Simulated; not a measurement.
Ta2Se: frozen-core PAW against all-electron methods

```
Ta Se
1.0
     3.37500    0.00000    0.00000
     0.00000    3.37500    0.00000
     0.00000    0.00000    9.83200
Ta Se
4 2
Direct
  0.50000 0.00000 0.75530
  0.00000 0.50000 0.24470
  0.50000 0.00000 0.07760
  0.00000 0.50000 0.92240
  0.50000 0.00000 0.36650
  0.00000 0.50000 0.63350
```

Atom numbers follow the list: Ta1, Ta2, Ta3, Ta4, Se5, Se6.

The cell is COD entry 1540056, as deposited and not checked against the literature; nothing was relaxed.

No spin–orbit coupling, which matters for the heavy atoms here.

Levels of theory: DFT, PBE, PAW with the program's default frozen-core files, scalar-relativistic; DFT, PBE, all-electron LAPW, scalar-relativistic.

For PAW: a Γ-centred 7×7×3 k mesh, Fermi–Dirac smearing of 0.03 eV, cutoff 420 eV, no spin polarisation. LAPW targets a basis error of 0.5 meV/atom. The runs share mesh, smearing and spin set-up. Plane-wave (PAW) pressures include the program's estimate of the Pulay term.

Stress and pressure are positive in compression.

Levels count from the Fermi level.

```json
{"quantity": "pressure (GPa)", "PAW": "3.16", "LAPW": "3.18"}
{"quantity": "force on Ta1, z (eV/Å)", "PAW": "0.019", "LAPW": "0.019"}
{"quantity": "force on Ta3, z (eV/Å)", "PAW": "-0.192", "LAPW": "-0.190"}
{"quantity": "force on Se5, z (eV/Å)", "PAW": "0.075", "LAPW": "0.075"}
{"quantity": "highest filled level at A (eV)", "PAW": "-0.416", "LAPW": "-0.414"}
{"quantity": "lowest empty level at A (eV)", "PAW": "0.723", "LAPW": "0.725"}
{"quantity": "highest filled level at X (eV)", "PAW": "-1.252", "LAPW": "-1.252"}
{"quantity": "lowest empty level at X (eV)", "PAW": "0.520", "LAPW": "0.521"}
{"quantity": "highest filled level at M (eV)", "PAW": "-0.446", "LAPW": "-0.444"}
{"quantity": "lowest empty level at M (eV)", "PAW": "1.272", "LAPW": "1.274"}
```

PAW's pressure differs from the LAPW value by -0.02 GPa.

Of two timed runs behind this (inputs of 6 atoms), the shorter took 43 s of wall time and the longer 2.4 min, on 2 threads (processor not recorded). The program was a development build.
